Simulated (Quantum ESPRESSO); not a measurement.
# EuF2 under changes of volume

One of the cells (16.226 Å³/atom); the others are scaled copies at fixed shape and fractional positions:

```
CELL_PARAMETERS angstrom
0.00000 2.89800 2.89800
2.89800 0.00000 2.89800
2.89800 2.89800 0.00000
ATOMIC_POSITIONS crystal
Eu 0.00000 0.00000 0.00000
F 0.75000 0.75000 0.75000
F 0.25000 0.25000 0.25000
```

- Program: Quantum ESPRESSO 7.5
- Functional: PBEsol
- Potentials or basis: SSSP 1.3 efficiency PBE
- Cutoff: 748 eV
- Density cutoff: 5987 eV
- k mesh: 8 × 8 × 8
- Occupations: fermi-dirac, width 0.05 eV
- Spin: collinear spin, ferromagnetic start
- Starting moments: [7.0, 0.0, 0.0] μB

```csv
volume (Å³/atom),energy over the lowest point (meV/atom),pressure (GPa)
15.252,9.80,4.3
15.577,3.03,2.4
15.901,0.00,0.6
16.226,0.29,-0.9
16.550,3.53,-2.2
16.875,?,?
17.199,17.57,-4.5
```

Task: What does the run at 16.875 Å³/atom give?

Result: Energy over the lowest point 9.39 meV/atom; pressure -3.5 GPa.

Worked out: A Birch-Murnaghan fit of order 3 (a polynomial in V^(-2/3)) to the other rows has its minimum at 16.03 Å³/atom with B0 = V·E''(V) = 77 GPa and B' = 4.8. It gives 9.40 meV/atom at 16.875 Å³/atom, against the run's 9.39, and -dE/dV = -3.5 GPa, against -3.5.

Energies are extrapolated to zero smearing.

Caveats: the potentials were made for another functional, which shifts forces and pressure; a cell with one magnetic atom can't hold antiferromagnetic order, which such compounds often take; without U or exact exchange the f levels are misplaced, which can close gaps and shift moments and volumes.

Run times: 7 timed runs behind this (PBEsol single point; inputs of 3 atoms) needed 71 to 82 s of wall time each (median 76 s), on 2 MPI ranks of Arm Neoverse V2. Launch command: `OMP_NUM_THREADS=1 mpirun -n 2 pw.x -nk 2 -in pw.in > pw.out`. The hosts were shared, so the times are rough.
